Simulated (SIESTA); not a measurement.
Crystal: TaRu.

```
CELL_PARAMETERS angstrom
3.05300 0.00000 0.00000
0.00000 3.05300 0.00000
0.00000 0.00000 3.38900
ATOMIC_POSITIONS crystal
Ta 0.50000 0.50000 0.50000
Ru 0.00000 0.00000 0.00000
```

```yaml
Program: SIESTA 5.4.2
Task: single point
Functional: PBE
Potentials_or_basis: PseudoDojo 0.4 standard (PBE files)
Basis: DZP (energy shift 0.003 Ry; two zetas on semicore shells)
Grid_cutoff: 800 Ry
Energy_shift: 0.003 Ry
k_mesh: 9 × 9 × 8
Occupations: fermi-dirac, width 0.05 eV
Spin: no spin polarisation
```

On this cell: pressure 5.2 GPa; largest force under 0.003 eV/Å; band gap on the k mesh none (metal or under the smearing width).

The same run follows on a disturbed copy (atoms moved at random, drawn with an rms of 0.05 Å):

```
Ta Ru
1.0
     3.05300    0.00000    0.00000
     0.00000    3.05300    0.00000
     0.00000    0.00000    3.38900
Ta Ru
1 1
Direct
  0.50184 0.50885 0.48468
  0.00102 0.99335 0.99641
```

**Question.** What does the disturbed cell give?

**Answer.** The energy (extrapolated to zero smearing) moves by +6.1 meV/atom; pressure 5.5 GPa; largest force 0.408 eV/Å; band gap on the k mesh none (metal or under the smearing width).

Forces in eV/Å, atoms in the order of the input:
```
Ta  -0.017 -0.304  0.269
Ru   0.016  0.305 -0.270
```

Stress tensor (GPa, compression positive):
```
 5.53  0.01  0.00
 0.01  5.30 -0.08
 0.00 -0.08  5.82
```

Caveats: short orbitals over semicore shells can move pressures by several GPa; the basis of atomic orbitals isn't converged, which shifts pressures, moduli and gaps.

Of two timed runs behind this (PBE single point; inputs of 2 atoms), the shorter took 92 s of wall time and the longer 98 s, on one thread of Arm Neoverse V1. Launch command: `siesta TaRu.fdf > TaRu.out 2>&1`. The hosts were shared with other jobs.
